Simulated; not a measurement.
GaAs:

```
CELL_PARAMETERS angstrom
-2.47805 2.63170 1.48483
2.47805 -2.63170 1.48483
2.47805 2.63170 -1.48483
ATOMIC_POSITIONS crystal
As 0.95242 0.95242 0.00000
Ga 0.60206 0.10206 0.50000
```

Measurements of this composition are mostly on another form, of space group No. 216.

* Program: an electronic-structure code
* Task: relaxation of cell and atoms
* Functional: r2SCAN
* Potentials or basis: all-electron LAPW, scalar-relativistic
* Basis error allowed: 0.001 eV/atom
* k mesh: 10 × 10 × 10
* Occupations: fermi-dirac, width 0.05 eV
* Spin: no spin polarisation

At the start: volume 19.37 Å³/atom.

Q: Where does the relaxation end?

A: Over 7 steps the energy falls by 16.6 meV/atom and the volume is 18.76 Å³/atom (-3.1 %); space group I-4m2 (No. 119, to 0.05 Å).

The path:
```tsv
step	energy change (eV)	largest force (eV/Å)	volume (Å³)
1	0.0000	0.0524	38.73
2	-0.0171	0.0667	36.99
3	-0.0256	0.0690	37.08
4	-0.0321	0.0444	37.51
5	-0.0332	0.0053	37.52
6	-0.0332	0.0003	37.51
7	-0.0333	0.0003	37.51
```

Final structure:
```xyz
2
Lattice="-2.4973 2.4965 1.5042 2.4973 -2.4965 1.5042 2.4973 2.4965 -1.5042" Properties=species:S:1:pos:R:3 pbc="T T T"
As    0.0000    0.0000    2.7135
Ga    0.0000    2.4965    0.4589
```

The r2SCAN cell relaxation behind this (2 atoms in its input) took 7.3 min of wall time on one thread of Arm Neoverse V1, with a peak memory of 0.74 GiB. The command was `dft run input.yaml --threads 1 --pin off --max-ram 3072MiB --backend cpu --events-out ev --progress --plain --runs-dir out`. The host was shared, and the program was a development build.
